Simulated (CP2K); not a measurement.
# CaC2 (I4/mmm) in CP2K: a series of runs

The runs below take CaC2 through band structure, with PBEsol.

Everything below comes from runs of CP2K 2026.2. Logs are shortened: lines on timing, memory, paths and dates and some standing lists are left out, and cuts for length are marked.

## (1) The structure

Symmetry: I4/mmm, No. 139, tetragonal system. The conventional cell has a = 3.869 Å, b = 3.869 Å, c = 6.404 Å, α = 90.00°, β = 90.00°, γ = 90.00°. Around Ca (site symmetry 4/mmm) lie 10 C at 2.58 to 2.81 Å. C (site symmetry 4mm) is surrounded by 1 C at 1.25 Å.

The cell comes from a database or a generator and needn't be the stable form of this composition.

## (2) Band structure, PBEsol

cac2_bands.inp

```
&GLOBAL
  PROJECT cac2_bands
  RUN_TYPE ENERGY_FORCE
  PRINT_LEVEL LOW
&END GLOBAL
&FORCE_EVAL
  METHOD QS
  STRESS_TENSOR ANALYTICAL
  &DFT
    BASIS_SET_FILE_NAME BASIS_MOLOPT_UZH
    POTENTIAL_FILE_NAME POTENTIAL_UZH
    &MGRID
      CUTOFF 550
      REL_CUTOFF 60
      NGRIDS 5
    &END MGRID
    &QS
      METHOD GPW
      EPS_DEFAULT 1.0E-9
    &END QS
    &KPOINTS
      SCHEME MONKHORST-PACK 10 10 10
      GAMMA_CENTERED T
      SYMMETRY T
      SYMMETRY_BACKEND SPGLIB
    &END KPOINTS
    &SCF
      SCF_GUESS ATOMIC
      EPS_SCF 1.0E-6
      MAX_SCF 100
      ADDED_MOS 12
      CHOLESKY OFF
      EPS_EIGVAL 1.0E-7
      &DIAGONALIZATION ON
        ALGORITHM STANDARD
      &END DIAGONALIZATION
      &MIXING ON
        METHOD BROYDEN_MIXING
        ALPHA 0.4
        BETA 1.5
        NBUFFER 8
      &END MIXING
      &SMEAR ON
        METHOD FERMI_DIRAC
        ELECTRONIC_TEMPERATURE [K] 580.226
      &END SMEAR
    &END SCF
    &XC
      &XC_FUNCTIONAL
        &GGA_X_PBE_SOL
        &END GGA_X_PBE_SOL
        &GGA_C_PBE_SOL
        &END GGA_C_PBE_SOL
      &END XC_FUNCTIONAL
    &END XC
    &PRINT
      &KPOINTS ON
      &END KPOINTS
      &MULLIKEN ON
      &END MULLIKEN
      &MO ON
        ENERGIES T
        OCCUPATION_NUMBERS T
        &EACH
          QS_SCF 0
        &END EACH
        ADD_LAST NUMERIC
      &END MO
      &LOWDIN ON
      &END LOWDIN
      &HIRSHFELD ON
        SHAPE_FUNCTION DENSITY
      &END HIRSHFELD
      &BAND_STRUCTURE
        FILE_NAME bands.bs
        ADDED_MOS 2
        &KPOINT_SET
          UNITS B_VECTOR
          NPOINTS 10
          SPECIAL_POINT GAMMA 0.00000000 0.00000000 0.00000000
          SPECIAL_POINT X 0.50000000 -0.50000000 0.00000000
          SPECIAL_POINT Y 0.50000000 -0.50000000 0.18245014
          SPECIAL_POINT S 0.34122507 -0.34122507 0.34122507
          SPECIAL_POINT GAMMA 0.00000000 0.00000000 0.00000000
          SPECIAL_POINT Z 0.50000000 0.50000000 -0.50000000
          SPECIAL_POINT S1 0.65877493 0.34122507 -0.34122507
          SPECIAL_POINT N 0.50000000 0.00000000 0.00000000
          SPECIAL_POINT P 0.75000000 -0.25000000 -0.25000000
          SPECIAL_POINT Y1 0.81754986 0.18245014 -0.50000000
          SPECIAL_POINT Z 0.50000000 0.50000000 -0.50000000
        &END KPOINT_SET
        &KPOINT_SET
          UNITS B_VECTOR
          NPOINTS 10
          SPECIAL_POINT X 0.50000000 -0.50000000 0.00000000
          SPECIAL_POINT P 0.75000000 -0.25000000 -0.25000000
        &END KPOINT_SET
      &END BAND_STRUCTURE
    &END PRINT
  &END DFT
  &SUBSYS
    &CELL
      ABC 4.2114770037 4.2114770037 4.2114770038
      ALPHA_BETA_GAMMA 125.3171103507 125.3171103500 81.0134475243
      PERIODIC XYZ
    &END CELL
    &COORD
      Ca  0.0000000000 0.0000000000 0.0000000000
      C   1.9579893658 1.6726783223 0.0000000000
      C   2.9113314926 2.4871029238 0.0000000000
    &END COORD
    &KIND Ca
      BASIS_SET DZVP-MOLOPT-PBE-GTH-q10
      POTENTIAL GTH-PBE-q10
    &END KIND
    &KIND C
      BASIS_SET DZVP-MOLOPT-PBE-GTH-q4
      POTENTIAL GTH-PBE-q4
    &END KIND
    &PRINT
      &ATOMIC_COORDINATES ON
      &END ATOMIC_COORDINATES
      &CELL ON
      &END CELL
    &END PRINT
  &END SUBSYS
  &PRINT
    &FORCES ON
    &END FORCES
    &STRESS_TENSOR ON
    &END STRESS_TENSOR
  &END PRINT
&END FORCE_EVAL
```

Potentials or basis: POTENTIAL_UZH Ca GTH-PBE-q10, C GTH-PBE-q4; DZVP-MOLOPT-PBE-GTH basis.

Run with:

```sh
OMP_NUM_THREADS=1 cp2k.psmp -i cac2_bands.inp -o cac2_bands.out
```

cac2_bands.out:

```text

 CP2K| version string:                                       CP2K version 2026.2
 CP2K| Input file name                                            cac2_bands.inp

 GLOBAL| Force Environment number                                              1
 GLOBAL| Basis set file name                                    BASIS_MOLOPT_UZH
 GLOBAL| Potential file name                                       POTENTIAL_UZH
 GLOBAL| MM Potential file name                                     MM_POTENTIAL
 GLOBAL| Coordinate file name                                      __STD_INPUT__
 GLOBAL| Method name                                                        CP2K
 GLOBAL| Project name                                                 cac2_bands
 GLOBAL| Run type                                                   ENERGY_FORCE
 GLOBAL| FFT library                                                       FFTW3
[... 8 lines left out ...]
 GLOBAL| CPU model name                                                  UNKNOWN

 CELL| Volume [angstrom^3]:                                            47.922939
 CELL| Vector a [angstrom]:       4.211     0.000     0.000   |a| =     4.211477
 CELL| Vector b [angstrom]:       0.658     4.160     0.000   |b| =     4.211477
 CELL| Vector c [angstrom]:      -2.435    -2.080     2.736   |c| =     4.211477
 CELL| Angle (b,c), alpha [degree]:                                   125.317110
 CELL| Angle (a,c), beta  [degree]:                                   125.317110
 CELL| Angle (a,b), gamma [degree]:                                    81.013448
 CELL| Numerically orthorhombic:                                              NO
 CELL| Periodicity                                                           XYZ

 CELL_REF| Volume [angstrom^3]:                                        47.922939
 CELL_REF| Vector a [angstrom     4.211     0.000     0.000   |a| =     4.211477
 CELL_REF| Vector b [angstrom     0.658     4.160     0.000   |b| =     4.211477
 CELL_REF| Vector c [angstrom    -2.435    -2.080     2.736   |c| =     4.211477
 CELL_REF| Angle (b,c), alpha [degree]:                               125.317110
 CELL_REF| Angle (a,c), beta  [degree]:                               125.317110
 CELL_REF| Angle (a,b), gamma [degree]:                                81.013448
 CELL_REF| Numerically orthorhombic:                                          NO
 CELL_REF| Periodicity                                                       XYZ
[... 10 lines left out ...]

  Total number of            - Atomic kinds:                                   2
                             - Atoms:                                          3
                             - Shell sets:                                     3
                             - Shells:                                        16
                             - Primitive Cartesian functions:                 16
                             - Cartesian basis functions:                     43
                             - Spherical basis functions:                     40

  Maximum angular momentum of- Orbital basis functions:                        2
                             - Local part of the GTH pseudopotential:          2
                             - Non-local part of the GTH pseudopotential:      3

 MODULE QUICKSTEP: ATOMIC COORDINATES IN ANGSTROM

   Atom Kind Element         X             Y             Z       Z(eff)     Mass
      1    1 Ca   20      0.000000      0.000000      0.000000  10.0000  40.0780
      2    2 C     6      1.957989      1.672678      0.000000   4.0000  12.0107
      3    2 C     6      2.911331      2.487103      0.000000   4.0000  12.0107

 SCF PARAMETERS         Density guess:                                    ATOMIC
[... 9 lines left out ...]
                        --------------------------------------------------------
                        level_shift [a.u.]:                             0.000000
                        added MOs                                        12    0
                        --------------------------------------------------------
                        Mixing method:                            BROYDEN_MIXING
[... 11 lines left out ...]
 *******************************************************************************
 BRILLOUIN| K-point scheme                                        Monkhorst-Pack
 BRILLOUIN| K-Point grid                                            10   10   10
 BRILLOUIN| Gamma-centered k-point mesh                                     ON
 BRILLOUIN| K-point symmetry accuracy                               0.100000E-05
 BRILLOUIN| K-Point point group symmetrization                                ON
 BRILLOUIN| Symmetry backend                                             SPGLIB
 BRILLOUIN| Symmetry reduction method                                    SPGLIB
 BRILLOUIN| Wavefunction type                                            COMPLEX
 BRILLOUIN| List of Kpoints [2 Pi/Bohr]                                      102
 BRILLOUIN| Number           Weight            X              Y              Z
 BRILLOUIN|     1           0.00800       -0.40000       -0.40000       -0.40000
[... 62 lines left out ...]
     8 Broy./Diag. 0.40E+00    2.5     0.00023891       -48.0038460001 -3.81E-03
     9 Broy./Diag. 0.40E+00    2.5     0.00005477       -48.0034648095  3.81E-04
    10 Broy./Diag. 0.40E+00    2.5     0.00008931       -48.0032748961  1.90E-04
    11 Broy./Diag. 0.40E+00    2.6     0.00000722       -48.0032023424  7.26E-05
    12 Broy./Diag. 0.40E+00    2.6     0.00000235       -48.0032407188 -3.84E-05
    13 Broy./Diag. 0.40E+00    2.6     0.00000342       -48.0032372180  3.50E-06
    14 Broy./Diag. 0.40E+00    2.6     0.00000090       -48.0032235963  1.36E-05

  *** SCF run converged in    14 steps ***

  Electronic density on regular grids:        -17.9999999934        0.0000000066
  Core density on regular grids:               17.9999999901       -0.0000000099
  Total charge density on r-space grids:       -0.0000000033
  Total charge density g-space grids:          -0.0000000033

  Overlap energy of the core charge distribution:               0.00000504183720
  Self energy of the core charge distribution:               -104.08236834480414
  Core Hamiltonian energy:                                     26.05228175764339
  Hartree energy:                                              38.48176054788270
  Exchange-correlation energy:                                 -8.45490259445622
  Electronic entropic energy:                                  -0.00000000439562
  Fermi energy:                                                 0.16626978312654

  Total energy:                                               -48.00322359629262
  Total energy (extrapolated to T->0):                        -48.00322359409481

 MO| EIGENVALUES AND OCCUPATION NUMBERS FOR K POINT 1
 MO|
 MO|  Index      Eigenvalue [a.u.]        Eigenvalue [eV]             Occupation
 MO|      1              -1.284524             -34.953686               2.000000
 MO|      2              -0.591842             -16.104844               2.000000
 MO|      3              -0.591566             -16.097322               2.000000
 MO|      4              -0.587383             -15.983514               2.000000
 MO|      5              -0.322416              -8.773396               2.000000
 MO|      6              -0.013941              -0.379365               2.000000
[... 364 lines left out ...]
 MO|     20               0.709761              19.313587               0.000000
 MO|     21               1.033644              28.126893               0.000000
 MO| Sum:                                                              18.000000
 MO| E(Fermi):            0.166270 a.u.          4.524431 eV

 [... the levels of further k-points ...]

 !-----------------------------------------------------------------------------!
                     Mulliken Population Analysis

 #  Atom  Element  Kind  Atomic population                           Net charge
       1     Ca       1          9.317208                              0.682792
       2     C        2          4.341397                             -0.341397
       3     C        2          4.341395                             -0.341395
 # Total charge                             18.000000                  0.000000

 !-----------------------------------------------------------------------------!

 !-----------------------------------------------------------------------------!
                           Hirshfeld Charges

  #Atom  Element  Kind  Ref Charge     Population                    Net charge
      1       Ca     1      10.000          9.662                         0.338
      2       C      2       4.000          4.169                        -0.169
      3       C      2       4.000          4.169                        -0.169

  Total Charge                                                           -0.000
 !-----------------------------------------------------------------------------!

 LOWDIN POPULATION ANALYSIS

 #  Atom  Element  Kind  Atomic population                           Net charge
       1     Ca       1          9.308856                              0.691144
       2     C        2          4.345572                             -0.345572
       3     C        2          4.345572                             -0.345572
 # Total charge                             18.000000                  0.000000

 KPOINTS| Band Structure Calculation
 KPOINTS| Number of k-point sets                                               2
 KPOINTS| Number of added MOs/bands                                            2
 KPOINTS| Number of k-points in set    1                                     101
 KPOINTS| In units of b-vector [2pi/Bohr]
 KPOINTS| Special point     1       GAMMA     0.000000     0.000000     0.000000
 KPOINTS| Special point     2           X     0.500000    -0.500000     0.000000
 KPOINTS| Special point     3           Y     0.500000    -0.500000     0.182450
 KPOINTS| Special point     4           S     0.341225    -0.341225     0.341225
 KPOINTS| Special point     5       GAMMA     0.000000     0.000000     0.000000
 KPOINTS| Special point     6           Z     0.500000     0.500000    -0.500000
 KPOINTS| Special point     7          S1     0.658775     0.341225    -0.341225
 KPOINTS| Special point     8           N     0.500000     0.000000     0.000000
 KPOINTS| Special point     9           P     0.750000    -0.250000    -0.250000
 KPOINTS| Special point    10          Y1     0.817550     0.182450    -0.500000
 KPOINTS| Special point    11           Z     0.500000     0.500000    -0.500000
 KPOINTS| Number of k-points in set    2                                      11
 KPOINTS| In units of b-vector [2pi/Bohr]
 KPOINTS| Special point     1           X     0.500000    -0.500000     0.000000
 KPOINTS| Special point     2           P     0.750000    -0.250000    -0.250000

 ENERGY| Total FORCE_EVAL ( QS ) energy [hartree]            -48.003213696040874

 FORCES| Atomic forces [hartree/bohr]
 FORCES|   Atom     x               y               z               |f|
 FORCES|      1  1.25458659E-08  1.06239881E-08 -3.25833060E-11   1.64398582E-08
 FORCES|      2 -1.55018542E-02 -1.32429670E-02  2.25642726E-09   2.03883216E-02
 FORCES|      3  1.55018398E-02  1.32429549E-02 -2.23508073E-09   2.03883028E-02
 FORCES| Sum    -1.82470660E-09 -1.48554701E-09 -1.12367786E-11
 FORCES| Total atomic force                                       2.35298329E-09

 STRESS| Analytical stress tensor [bar]
 STRESS|                        x                   y                   z
 STRESS|      x        1.16009016650E+03   1.05617336776E+04  -1.33642860100E-03
 STRESS|      y        1.05617336776E+04  -2.18069454337E+03  -7.09534782790E-03
 STRESS|      z       -1.33642860100E-03  -7.09534782790E-03  -1.12031052140E+04
 STRESS| 1/3 Trace                                            -4.07456986363E+03
 STRESS| Determinant                                           1.27805047330E+12

 STRESS| Eigenvectors and eigenvalues of the analytical stress tensor [bar]
 STRESS|                        1                   2                   3
 STRESS| Eigenvalues  -1.12033107000E+04  -1.12031051143E+04   1.01827062234E+04
 STRESS|      x          -0.649375541096      0.014305685349      0.760333317692
 STRESS|      y           0.760148892406     -0.016745607387      0.649533098469
 STRESS|      z           0.022024259352      0.999757436581     -0.000000263015
```

Wall time 42 s (1 thread of Arm Neoverse V1, shared host); peak memory 0.33 GiB.

What came out:

* Free energy: -1306.2339 eV
* Pressure: -0.4 GPa
* Largest force: 1.048 eV/Å
* Band gap on the k mesh: 1.16 eV, indirect (least direct gap 2.27 eV)
* Band gap along the path: 1.16 eV, indirect (least direct gap 2.27 eV)
* Mulliken charges: Ca +0.68; C -0.34 e
* Hirshfeld charges: Ca +0.34; C -0.17 e

Forces on the atoms (eV/Å):
```
Ca   0.000  0.000  0.000
C   -0.797 -0.681  0.000
C    0.797  0.681  0.000
```

Levels at the corners of the path, in eV from the valence-band top:
| point | band 5 | band 6 | band 7 | band 8 | band 9 | band 10 | band 11 | band 12 | band 13 | band 14 |
| --- | --- | --- | --- | --- | --- | --- | --- | --- | --- | --- |
| Γ | -13.05 | -2.81 | -2.20 | -1.03 | -1.03 | 3.19 | 3.19 | 4.48 | 5.21 | 6.05 |
| X | -12.72 | -3.05 | -2.86 | -1.68 | -1.11 | 1.16 | 5.88 | 6.65 | 7.44 | 7.67 |
| Y | -12.66 | -3.73 | -2.63 | -2.24 | -0.67 | 2.85 | 6.14 | 6.31 | 6.81 | 8.16 |
| S | -12.63 | -4.17 | -2.84 | -1.89 | -0.43 | 5.15 | 5.57 | 6.33 | 7.00 | 7.39 |
| Γ | -13.05 | -2.81 | -2.20 | -1.03 | -1.03 | 3.19 | 3.19 | 4.48 | 5.21 | 6.05 |
| Z | -12.79 | -4.60 | -1.68 | -1.68 | 0.00 | 3.38 | 5.80 | 6.47 | 6.83 | 6.83 |
| S1 | -12.63 | -4.17 | -2.84 | -1.89 | -0.43 | 5.15 | 5.57 | 6.33 | 7.00 | 7.39 |
| N | -12.59 | -4.34 | -2.43 | -1.90 | -0.92 | 5.10 | 6.09 | 6.27 | 6.43 | 6.54 |
| P | -12.70 | -3.49 | -2.44 | -2.44 | -0.44 | 3.31 | 3.31 | 6.98 | 7.41 | 7.44 |
| Y1 | -12.66 | -3.73 | -2.63 | -2.24 | -0.67 | 2.85 | 6.14 | 6.31 | 6.81 | 8.16 |
| Z | -12.79 | -4.60 | -1.68 | -1.68 | 0.00 | 3.38 | 5.80 | 6.47 | 6.83 | 6.83 |
| X | -12.72 | -3.05 | -2.86 | -1.68 | -1.11 | 1.16 | 5.88 | 6.65 | 7.44 | 7.67 |
| P | -12.70 | -3.49 | -2.44 | -2.44 | -0.44 | 3.31 | 3.31 | 6.98 | 7.41 | 7.44 |

Caveat: Mulliken charges move with the basis; the potentials were made for another functional, which shifts forces and pressure; the basis of atomic orbitals isn't converged, which shifts pressures, moduli and gaps. Expect the measured gap to be larger: semilocal functionals such as PBEsol lack the derivative discontinuity.

(Continued in part 2 of 3.)
